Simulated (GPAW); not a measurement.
# Nb3Sn (Pm-3n) in GPAW: relaxation of cell and atoms with PBEsol+D4

Aim: the relaxation of cell and atoms of Nb3Sn with PBEsol+D4.

All numbers are computed with GPAW 26.7.0; they aren't measurements. Logs are shortened: lines on timing, memory, paths and dates and some standing lists are left out, and cuts for length are marked. The log counts tension as positive stress, the text compression.

### 1 The crystal as given

Symmetry: Pm-3n, No. 223, cubic system. Conventional cell: a = 5.282 Å, b = 5.282 Å, c = 5.282 Å, α = 90.00°, β = 90.00°, γ = 90.00°. Around Sn (site symmetry m-3) lie 12 Nb at 2.95 Å. Nb (site symmetry -4m2) is surrounded by 2 Nb at 2.64 Å and 4 Sn at 2.95 Å.

### 2 Relaxation of cell and atoms, PBEsol+D4

File run.py:

```python
from ase import Atoms
from ase.calculators.mixing import SumCalculator
from ase.filters import FrechetCellFilter
from ase.io import write
from ase.optimize import BFGS
from dftd4.ase import DFTD4
from gpaw import GPAW, PW, setup_paths

setup_paths.insert(0, '.')

atoms = Atoms(['Sn', 'Sn', 'Nb', 'Nb', 'Nb', 'Nb', 'Nb', 'Nb'],
              cell=[[5.2821, 0.0, 0.0],
                    [0.0, 5.2821, 0.0],
                    [0.0, 0.0, 5.2821]],
              scaled_positions=[[0.5, 0.5, 0.5],
                                [0.0, 0.0, 0.0],
                                [0.0, 0.5, 0.25],
                                [0.0, 0.5, 0.75],
                                [0.5, 0.25, 0.0],
                                [0.75, 0.0, 0.5],
                                [0.5, 0.75, 0.0],
                                [0.25, 0.0, 0.5]],
              pbc=True)

calc = GPAW(mode=PW(600),
            xc='PBEsol',
            kpts={'size': (4, 4, 4), 'gamma': True},
            occupations={'name': 'fermi-dirac', 'width': 0.05},
            nbands=88,
            convergence={'density': 1e-05, 'forces': 0.0001},
            maxiter=150,
            txt='gpaw.txt')
atoms.calc = SumCalculator([calc, DFTD4(method='pbesol')])
opt = BFGS(FrechetCellFilter(atoms), trajectory='relax.traj', logfile='-')
done = opt.run(fmax=0.02, steps=60)
calc.write('gs.gpw')
write('result.traj', atoms)
print('Converged:', done)
print('Cell:', atoms.cell.cellpar().round(4))
print('Volume:', round(atoms.get_volume(), 4))
print(atoms.get_scaled_positions().round(5))
```

Potentials or basis: PAW data sets generated in the run's folder for this functional, pw.

Run with:

```sh
$ gpaw-setup -f PBEsol Nb Sn
$ OMP_NUM_THREADS=1 python run.py
```

gpaw.txt:

```text
__  _  _
 | _ |_)|_||  |
 |__||  | ||/\| - 26.7.0

Input parameters:
  mode=PW(ecut=600.0),
  convergence={'density': 1e-05, 'forces': 0.0001},
  kpts=MonkhorstPack(size=(4, 4, 4), gamma=True),
  maxiter=150,
  nbands=88,
  occupations=Occupations(name='fermi-dirac', width=0.05),
  xc=XC(name='PBEsol')

Diagonalizing LCAO Hamiltonian
Converting LCAO to pw mode
    .------------.
   /|            |
  / |            |
 *Nb|            |
 |  |            |
 |  |    Sn      |
 |NbNb-----Nb----.
 | /      Nb    /
 |/     Nb     /
 Sn-----------*

Atoms  # Å, Bohr magnetons
|   | symbol |        x |        y |        z |    initial magnetic moments |
|---|--------|----------|----------|----------|-----------------------------|
| 0 |     Sn | 2.641050 | 2.641050 | 2.641050 | ( 0.0000,  0.0000,  0.0000) |
| 1 |     Sn | 0.000000 | 0.000000 | 0.000000 | ( 0.0000,  0.0000,  0.0000) |
| 2 |     Nb | 0.000000 | 2.641050 | 1.320525 | ( 0.0000,  0.0000,  0.0000) |
| 3 |     Nb | 0.000000 | 2.641050 | 3.961575 | ( 0.0000,  0.0000,  0.0000) |
| 4 |     Nb | 2.641050 | 1.320525 | 0.000000 | ( 0.0000,  0.0000,  0.0000) |
| 5 |     Nb | 3.961575 | 0.000000 | 2.641050 | ( 0.0000,  0.0000,  0.0000) |
| 6 |     Nb | 2.641050 | 3.961575 | 0.000000 | ( 0.0000,  0.0000,  0.0000) |
| 7 |     Nb | 1.320525 | 0.000000 | 2.641050 | ( 0.0000,  0.0000,  0.0000) |

Unit cell  # Å
| periodic |        x |        y |        z |  lengths |    angles |
|----------|----------|----------|----------|----------|-----------|
|      yes | 5.282100 | 0.000000 | 0.000000 | 5.282100 | 90.000000 |
|      yes | 0.000000 | 5.282100 | 0.000000 | 5.282100 | 90.000000 |
|      yes | 0.000000 | 0.000000 | 5.282100 | 5.282100 | 90.000000 |

Number of symmetries: 24
Symmetry operations  # r_c * U_cc + t_c -> r_c
|    | kind |            matrix            |
|----|------|------------------------------|
|  0 |  E   |  1, 0, 0,  0, 1, 0,  0, 0, 1 |
|  1 |  σ   |  1, 0, 0,  0, 1, 0,  0, 0,-1 |
|  2 |  σ   |  1, 0, 0,  0,-1, 0,  0, 0, 1 |
|  3 |  C2  |  1, 0, 0,  0,-1, 0,  0, 0,-1 |
|  4 |  C3  |  0, 1, 0,  0, 0, 1,  1, 0, 0 |
|  5 |  S6  |  0, 1, 0,  0, 0, 1, -1, 0, 0 |
|  6 |  S6  |  0, 1, 0,  0, 0,-1,  1, 0, 0 |
|  7 |  C3  |  0, 1, 0,  0, 0,-1, -1, 0, 0 |
|  8 |  C3  |  0, 0, 1,  1, 0, 0,  0, 1, 0 |
|  9 |  S6  |  0, 0, 1,  1, 0, 0,  0,-1, 0 |
| 10 |  S6  |  0, 0, 1, -1, 0, 0,  0, 1, 0 |
| 11 |  C3  |  0, 0, 1, -1, 0, 0,  0,-1, 0 |
| 12 |  S6  |  0, 0,-1,  1, 0, 0,  0, 1, 0 |
| 13 |  C3  |  0, 0,-1,  1, 0, 0,  0,-1, 0 |
| 14 |  C3  |  0, 0,-1, -1, 0, 0,  0, 1, 0 |
| 15 |  S6  |  0, 0,-1, -1, 0, 0,  0,-1, 0 |
| 16 |  S6  |  0,-1, 0,  0, 0, 1,  1, 0, 0 |
| 17 |  C3  |  0,-1, 0,  0, 0, 1, -1, 0, 0 |
| 18 |  C3  |  0,-1, 0,  0, 0,-1,  1, 0, 0 |
| 19 |  S6  |  0,-1, 0,  0, 0,-1, -1, 0, 0 |
| 20 |  σ   | -1, 0, 0,  0, 1, 0,  0, 0, 1 |
| 21 |  C2  | -1, 0, 0,  0, 1, 0,  0, 0,-1 |
[... 205 lines left out ...]
Forces  # eV/Ang
|        x |        y |        z |
|----------|----------|----------|
|  0.00000 |  0.00000 |  0.00000 |  # Sn   0
| -0.00000 | -0.00000 | -0.00000 |  # Sn   1
| -0.00000 |  0.00000 |  0.00000 |  # Nb   2
| -0.00000 |  0.00000 | -0.00000 |  # Nb   3
|  0.00000 |  0.00000 |  0.00000 |  # Nb   4
| -0.00000 | -0.00000 |  0.00000 |  # Nb   5
|  0.00000 | -0.00000 |  0.00000 |  # Nb   6
|  0.00000 |  0.00000 |  0.00000 |  # Nb   7

Interpolating wave functions to new cell

         Nb
                Sn

         NbNb    Nb
                Nb
               Nb
       Sn

Atoms  # Å, Bohr magnetons
|   | symbol |        x |         y |         z |    initial magnetic moments |
|---|--------|----------|-----------|-----------|-----------------------------|
| 0 |     Sn | 2.638192 |  2.638192 |  2.638192 | ( 0.0000,  0.0000,  0.0000) |
| 1 |     Sn | 0.000000 | -0.000000 | -0.000000 | ( 0.0000,  0.0000,  0.0000) |
| 2 |     Nb | 0.000000 |  2.638192 |  1.319096 | ( 0.0000,  0.0000,  0.0000) |
| 3 |     Nb | 0.000000 |  2.638192 |  3.957288 | ( 0.0000,  0.0000,  0.0000) |
| 4 |     Nb | 2.638192 |  1.319096 | -0.000000 | ( 0.0000,  0.0000,  0.0000) |
| 5 |     Nb | 3.957288 | -0.000000 |  2.638192 | ( 0.0000,  0.0000,  0.0000) |
| 6 |     Nb | 2.638192 |  3.957288 | -0.000000 | ( 0.0000,  0.0000,  0.0000) |
| 7 |     Nb | 1.319096 | -0.000000 |  2.638192 | ( 0.0000,  0.0000,  0.0000) |

Unit cell  # Å
| periodic |         x |         y |        z |  lengths |    angles |
|----------|-----------|-----------|----------|----------|-----------|
|      yes |  5.276384 | -0.000000 | 0.000000 | 5.276384 | 90.000000 |
|      yes | -0.000000 |  5.276384 | 0.000000 | 5.276384 | 90.000000 |
|      yes |  0.000000 |  0.000000 | 5.276384 | 5.276384 | 90.000000 |

Number of symmetries: 24
Symmetry operations  # r_c * U_cc + t_c -> r_c
|    | kind |            matrix            |
|----|------|------------------------------|
|  0 |  E   |  1, 0, 0,  0, 1, 0,  0, 0, 1 |
|  1 |  σ   |  1, 0, 0,  0, 1, 0,  0, 0,-1 |
|  2 |  σ   |  1, 0, 0,  0,-1, 0,  0, 0, 1 |
|  3 |  C2  |  1, 0, 0,  0,-1, 0,  0, 0,-1 |
|  4 |  C3  |  0, 1, 0,  0, 0, 1,  1, 0, 0 |
|  5 |  S6  |  0, 1, 0,  0, 0, 1, -1, 0, 0 |
|  6 |  S6  |  0, 1, 0,  0, 0,-1,  1, 0, 0 |
|  7 |  C3  |  0, 1, 0,  0, 0,-1, -1, 0, 0 |
|  8 |  C3  |  0, 0, 1,  1, 0, 0,  0, 1, 0 |
|  9 |  S6  |  0, 0, 1,  1, 0, 0,  0,-1, 0 |
| 10 |  S6  |  0, 0, 1, -1, 0, 0,  0, 1, 0 |
| 11 |  C3  |  0, 0, 1, -1, 0, 0,  0,-1, 0 |
| 12 |  S6  |  0, 0,-1,  1, 0, 0,  0, 1, 0 |
| 13 |  C3  |  0, 0,-1,  1, 0, 0,  0,-1, 0 |
| 14 |  C3  |  0, 0,-1, -1, 0, 0,  0, 1, 0 |
| 15 |  S6  |  0, 0,-1, -1, 0, 0,  0,-1, 0 |
| 16 |  S6  |  0,-1, 0,  0, 0, 1,  1, 0, 0 |
| 17 |  C3  |  0,-1, 0,  0, 0, 1, -1, 0, 0 |
| 18 |  C3  |  0,-1, 0,  0, 0,-1,  1, 0, 0 |
| 19 |  S6  |  0,-1, 0,  0, 0,-1, -1, 0, 0 |
| 20 |  σ   | -1, 0, 0,  0, 1, 0,  0, 0, 1 |
| 21 |  C2  | -1, 0, 0,  0, 1, 0,  0, 0,-1 |
[... 203 lines left out ...]
Forces  # eV/Ang
|        x |        y |        z |
|----------|----------|----------|
|  0.00000 |  0.00000 |  0.00000 |  # Sn   0
|  0.00000 |  0.00000 |  0.00000 |  # Sn   1
|  0.00000 |  0.00000 | -0.00001 |  # Nb   2
|  0.00000 |  0.00000 |  0.00001 |  # Nb   3
|  0.00000 | -0.00001 |  0.00000 |  # Nb   4
|  0.00001 |  0.00000 |  0.00000 |  # Nb   5
|  0.00000 |  0.00001 |  0.00000 |  # Nb   6
| -0.00001 |  0.00000 |  0.00000 |  # Nb   7

Interpolating wave functions to new cell

         Nb
               Sn

         NNb    Nb
                Nb
              Nb
       Sn

Atoms  # Å, Bohr magnetons
|   | symbol |        x |        y |         z |    initial magnetic moments |
|---|--------|----------|----------|-----------|-----------------------------|
| 0 |     Sn | 2.612785 | 2.612785 |  2.612785 | ( 0.0000,  0.0000,  0.0000) |
| 1 |     Sn | 0.000000 | 0.000000 | -0.000000 | ( 0.0000,  0.0000,  0.0000) |
| 2 |     Nb | 0.000000 | 2.612785 |  1.306391 | ( 0.0000,  0.0000,  0.0000) |
| 3 |     Nb | 0.000000 | 2.612785 |  3.919178 | ( 0.0000,  0.0000,  0.0000) |
| 4 |     Nb | 2.612785 | 1.306391 | -0.000000 | ( 0.0000,  0.0000,  0.0000) |
| 5 |     Nb | 3.919178 | 0.000000 |  2.612785 | ( 0.0000,  0.0000,  0.0000) |
| 6 |     Nb | 2.612785 | 3.919178 | -0.000000 | ( 0.0000,  0.0000,  0.0000) |
| 7 |     Nb | 1.306391 | 0.000000 |  2.612785 | ( 0.0000,  0.0000,  0.0000) |

Unit cell  # Å
| periodic |        x |        y |         z |  lengths |    angles |
|----------|----------|----------|-----------|----------|-----------|
|      yes | 5.225569 | 0.000000 | -0.000000 | 5.225569 | 90.000000 |
|      yes | 0.000000 | 5.225569 | -0.000000 | 5.225569 | 90.000000 |
|      yes | 0.000000 | 0.000000 |  5.225569 | 5.225569 | 90.000000 |

Number of symmetries: 24
Symmetry operations  # r_c * U_cc + t_c -> r_c
|    | kind |            matrix            |
|----|------|------------------------------|
|  0 |  E   |  1, 0, 0,  0, 1, 0,  0, 0, 1 |
|  1 |  σ   |  1, 0, 0,  0, 1, 0,  0, 0,-1 |
|  2 |  σ   |  1, 0, 0,  0,-1, 0,  0, 0, 1 |
|  3 |  C2  |  1, 0, 0,  0,-1, 0,  0, 0,-1 |
|  4 |  C3  |  0, 1, 0,  0, 0, 1,  1, 0, 0 |
|  5 |  S6  |  0, 1, 0,  0, 0, 1, -1, 0, 0 |
|  6 |  S6  |  0, 1, 0,  0, 0,-1,  1, 0, 0 |
|  7 |  C3  |  0, 1, 0,  0, 0,-1, -1, 0, 0 |
|  8 |  C3  |  0, 0, 1,  1, 0, 0,  0, 1, 0 |
|  9 |  S6  |  0, 0, 1,  1, 0, 0,  0,-1, 0 |
| 10 |  S6  |  0, 0, 1, -1, 0, 0,  0, 1, 0 |
| 11 |  C3  |  0, 0, 1, -1, 0, 0,  0,-1, 0 |
| 12 |  S6  |  0, 0,-1,  1, 0, 0,  0, 1, 0 |
| 13 |  C3  |  0, 0,-1,  1, 0, 0,  0,-1, 0 |
| 14 |  C3  |  0, 0,-1, -1, 0, 0,  0, 1, 0 |
| 15 |  S6  |  0, 0,-1, -1, 0, 0,  0,-1, 0 |
| 16 |  S6  |  0,-1, 0,  0, 0, 1,  1, 0, 0 |
| 17 |  C3  |  0,-1, 0,  0, 0, 1, -1, 0, 0 |
| 18 |  C3  |  0,-1, 0,  0, 0,-1,  1, 0, 0 |
| 19 |  S6  |  0,-1, 0,  0, 0,-1, -1, 0, 0 |
| 20 |  σ   | -1, 0, 0,  0, 1, 0,  0, 0, 1 |
| 21 |  C2  | -1, 0, 0,  0, 1, 0,  0, 0,-1 |
[... 129 lines left out ...]
convergence criteria:
- Maximum integral of absolute [dens]ity change: 1e-05 electrons / valence electron
- Maximum change in the atomic [forces] across last 2 cycles: 0.0001 eV/Ang OR
Maximum error relative to the maximum force is below inf
- Maximum [total energy] change in last 3 cyles: 0.0005 eV / valence electron
- Maximum integral of absolute [eigenst]ate change: 4e-08 eV^2 / valence electron
maximum number of iterations: 150

SCF iterations
|iter     | |      energy | eigst |  dens |force |
|---------|-|-------------|-------|-------|------|
|iter:   1| |  -77.426825 | -0.94 |       |      |
|iter:   2| |  -77.394783 | -2.77 | -1.84 |      |
|iter:   3| |  -77.253908 | -2.51 | -1.89 |      |
|iter:   4| |  -77.256224 | -3.70 | -2.73 |      |
|iter:   5| |  -77.257903c| -4.46 | -3.20 |      |
|iter:   6| |  -77.257828c| -5.75 | -3.64 |      |
|iter:   7| |  -77.257827c| -7.15 | -4.33 |      |
|iter:   8| |  -77.257826c| -7.98c| -4.73 |      |
|iter:   9| |  -77.257826c| -8.36c| -5.42c|      |
|iter:  10| |  -77.257826c| -8.50c| -5.58c|-3.18 |
|iter:  11| |  -77.257826c| -9.18c| -6.47c|-4.54c|

Converged in 11 steps
Energy contributions relative to reference atoms: (reference = -958963.478680)

Energy contributions:
  Kinetic:          15.410664
  Coulomb:         -34.660704
  Zero:             -0.480331
  External:          0.000000
  Xc:              -57.480608
  Entropy:          -0.093693
  Spinorbit:         0.000000
  ----------------------------
  Free energy:     -77.304672
  Extrapolated:    -77.257826
[... 9 lines left out ...]
|         46 |         9.672 |     2.000 |
|         47 |         9.672 |     2.000 |
|         48 |        10.085 |     2.000 |
|         49 |        10.979 |     2.000 |
|         50 |        10.979 |     2.000 |
|         51 |        10.979 |     2.000 |
[... 8 lines left out ...]
|         60 |        15.369 |     0.000 |
|         61 |        15.369 |     0.000 |
|        ... |               |           |
|         87 |        24.644 |     0.000 |

No gap
No difference between direct/indirect transitions

Stress tensor  # eV/Ang^3
|         x |         y |         z |
|-----------|-----------|-----------|
| -0.013759 |  0.000000 |  0.000000 |
|  0.000000 | -0.013759 | -0.000000 |
|  0.000000 | -0.000000 | -0.013759 |

Forces  # eV/Ang
|        x |        y |        z |
|----------|----------|----------|
|  0.00000 |  0.00000 | -0.00000 |  # Sn   0
|  0.00000 |  0.00000 |  0.00000 |  # Sn   1
|  0.00000 | -0.00000 | -0.00003 |  # Nb   2
|  0.00000 |  0.00000 |  0.00003 |  # Nb   3
|  0.00000 | -0.00003 |  0.00000 |  # Nb   4
|  0.00003 |  0.00000 |  0.00000 |  # Nb   5
|  0.00000 |  0.00003 |  0.00000 |  # Nb   6
| -0.00003 |  0.00000 |  0.00000 |  # Nb   7

# Writing to gs.gpw (mode='')
```

It took 4.2 min on 1 thread of Arm Neoverse V2, shared host; peak memory 0.39 GiB.

What came out:

| Quantity | Value |
| --- | --- |
| Free energy | -79.1971 eV |
| Relaxed volume | 17.84 Å³/atom |
| Relaxed cell | a = 5.226 Å, b = 5.226 Å, c = 5.226 Å, α = 90.00°, β = 90.00°, γ = 90.00° |
| Space group after relaxing (to 0.05 Å) | Pm-3n (No. 223) |
| Energy gained by relaxing | 9.8 meV/atom |
| Ionic steps | 3 |
| Pressure after relaxing | 0.2 GPa |
| Band gap on the k mesh | none (metal or under the smearing width) |
| Dispersion energy per atom | -0.237 eV |

Step by step:
| step | energy change (eV) | largest force (eV/Å) | pressure (GPa) | volume (Å³) |
| --- | --- | --- | --- | --- |
| 1 | 0.0000 | 0.0000 | -5.27 | 147.37 |
| 2 | -0.0151 | 0.0000 | -4.76 | 146.90 |
| 3 | -0.0781 | 0.0000 | 0.18 | 142.69 |

Final structure:
```
Sn Nb
1.0
     5.22557    0.00000    0.00000
     0.00000    5.22557    0.00000
     0.00000    0.00000    5.22557
Sn Nb
2 6
Direct
  0.50000 0.50000 0.50000
  0.00000 0.00000 0.00000
  0.00000 0.50000 0.25000
  0.00000 0.50000 0.75000
  0.50000 0.25000 0.00000
  0.75000 0.00000 0.50000
  0.50000 0.75000 0.00000
  0.25000 0.00000 0.50000
```

Caveat: the real-space grid changes only in steps as the cell moves; pairwise dispersion overbinds metals, which lowers pressure and volume.
